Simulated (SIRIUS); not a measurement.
# MgZnO2 under changes of volume

One of the cells (9.921 Å³/atom); the others are scaled copies at fixed shape and fractional positions:

```
Zn Mg O
1.0
     1.52181    0.87862    4.94647
    -1.52181    0.87862    4.94647
     0.00000   -1.75724    4.94647
Zn Mg O
1 1 2
Direct
  0.50000 0.50000 0.50000
  0.00000 0.00000 0.00000
  0.74709 0.74709 0.74709
  0.25291 0.25291 0.25291
```

The cell comes from a database or a generator and needn't be the stable form of this composition.

* Program: SIRIUS 7.12.0
* Functional: PBEsol
* Potentials or basis: all-electron FP-LAPW
* Cutoff: 283 eV
* Basis: apw+lo standard
* k mesh: 10 × 10 × 10
* Occupations: fermi-dirac, width 0.05 eV
* Spin: no spin polarisation

```tsv
volume (Å³/atom)	energy over the lowest point (meV/atom)	gap on the mesh (eV)
9.326	1.99	2.73
9.524	0.00	2.59
9.722	2.40	2.45
9.921	8.79	2.33
10.119	?	?
10.318	31.72	2.08
10.516	47.57	1.97
```

Question: What does the run at 10.119 Å³/atom give?

Answer: Energy over the lowest point 18.68 meV/atom; gap on the mesh 2.20 eV.

Worked out: A Birch-Murnaghan fit of order 3 (a polynomial in V^(-2/3)) to the other rows has its minimum at 9.51 Å³/atom with B0 = V·E''(V) = 172 GPa and B' = 4.4 at fixed shape and positions, which overstates the stiffness. It gives 18.64 meV/atom at 10.119 Å³/atom, against the run's 18.68. A straight line through the other rows of the gap, of slope -6.32 eV per unit of ln V, gives 2.21 eV, against the run's 2.20.

Energies are extrapolated to zero smearing.

A mesh can miss the band edges.

Timing: 7 timed runs behind this (PBEsol equation of state; inputs of 4 atoms) needed 5 to 5.7 min of wall time each (median 5.4 min), on 2 threads of Arm Neoverse V2. The hosts were shared with other jobs.
